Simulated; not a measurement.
Si2N2O: reading a single point

```yaml
crystal:
  lattice:
    - [4.42496, 2.72636, 0.00000]
    - [4.42496, -2.72636, 0.00000]
    - [0.00000, 0.00000, -4.80783]
  atoms:
    - { symbol: Si, position: [0.33050, 0.02810, 0.72020] }
    - { symbol: Si, position: [0.66950, 0.97190, 0.22020] }
    - { symbol: Si, position: [0.97190, 0.66950, 0.72020] }
    - { symbol: Si, position: [0.02810, 0.33050, 0.22020] }
    - { symbol: O, position: [0.21800, 0.78200, 0.77000] }
    - { symbol: O, position: [0.78200, 0.21800, 0.27000] }
    - { symbol: N, position: [0.34490, 0.08690, 0.36380] }
    - { symbol: N, position: [0.65510, 0.91310, 0.86380] }
    - { symbol: N, position: [0.91310, 0.65510, 0.36380] }
    - { symbol: N, position: [0.08690, 0.34490, 0.86380] }
```

Level: r2SCAN, no spin polarisation; 500 eV; 6×6×5 Γ-centred mesh; fermi-dirac occupations (width 0.1 eV); the program, fixed geometry.

Which atom feels the largest force, and which way?

The largest is on Si1 (and as large on other atoms): 2.07 eV/Å, components (-1.65, -0.40, 1.18). It makes 50° with the line to a nearest neighbour, O5 at 1.65 Å.

Give the Bader charges.

Bader charges in e: Si +3.26, N -2.42, O -1.69. In the mean Si gives up most and N takes most.

Metal or insulator? Give the gap.

The gap is 5.88 eV, direct at the points sampled. A semilocal functional usually gives too small a gap.

What is the formation energy?

-1.80 eV an atom against the elements' usual phases (free molecules for gases, crystals otherwise, with no correction for O₂ or N₂), so it is bound against them; other compounds may still compete. Relaxing would lower it.

Is the cell too large or too small?

The pressure is 3.7 GPa (compression positive), so with the atoms held at these fractions the cell would first expand; the forces are large, so a full relaxation may end otherwise. The principal stresses -0.5, 2.3, 9.4 GPa differ, so its shape would change too.

Origin: a database entry at a rescaled volume. Caveats: forces this large suggest misplaced atoms in the database entry; atoms or cell far from equilibrium.

The run behind this (10 atoms in its input) took 2.4 min on one thread (processor not recorded). The program was a development build.
